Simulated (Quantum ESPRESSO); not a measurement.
# SiRu under changes of volume

One of the cells (12.399 Å³/atom); the others are scaled copies at fixed shape and fractional positions:

```
CELL_PARAMETERS angstrom
2.91612 0.00000 0.00000
0.00000 2.91612 0.00000
0.00000 0.00000 2.91612
ATOMIC_POSITIONS crystal
Ru 0.00000 0.00000 0.00000
Si 0.50000 0.50000 0.50000
```

The cell comes from a database or a generator and needn't be the stable form of this composition.

| Property | Result |
| --- | --- |
| Program | Quantum ESPRESSO 7.5 |
| Functional | PBEsol |
| Potentials or basis | GBRV 1.5 PBEsol |
| Cutoff | 612 eV |
| Density cutoff | 4898 eV |
| k mesh | 9 × 9 × 9 |
| Occupations | fermi-dirac, width 0.05 eV |
| Spin | no spin polarisation |

| volume (Å³/atom) | energy over the lowest point (meV/atom) | pressure (GPa) |
| --- | --- | --- |
| 11.655 | ? | ? |
| 11.903 | 12.99 | 10.4 |
| 12.151 | 1.78 | 4.0 |
| 12.399 | 0.00 | -1.7 |
| 12.647 | 6.68 | -6.9 |
| 12.895 | 20.96 | -11.5 |
| 13.143 | 41.99 | -15.6 |

Q: What does the run at 11.655 Å³/atom give?

A: Energy over the lowest point 34.59 meV/atom; pressure 17.5 GPa.

Worked out: A Birch-Murnaghan fit of order 3 (a polynomial in V^(-2/3)) to the other rows has its minimum at 12.32 Å³/atom with B0 = V·E''(V) = 281 GPa and B' = 4.5. It gives 34.77 meV/atom at 11.655 Å³/atom, against the run's 34.59, and -dE/dV = 17.7 GPa, against 17.5.

Energies are extrapolated to zero smearing.

Time and hardware: 7 timed runs behind this (PBEsol single point; inputs of 2 atoms) took 4.3 to 5.2 s of wall time each (median 4.6 s), on 2 MPI ranks of Intel Xeon 6975P-C (Granite Rapids). Launch command: `OMP_NUM_THREADS=1 mpirun -n 2 pw.x -nk 2 -in pw.in > pw.out`. The hosts were shared with other jobs, which can slow a run.
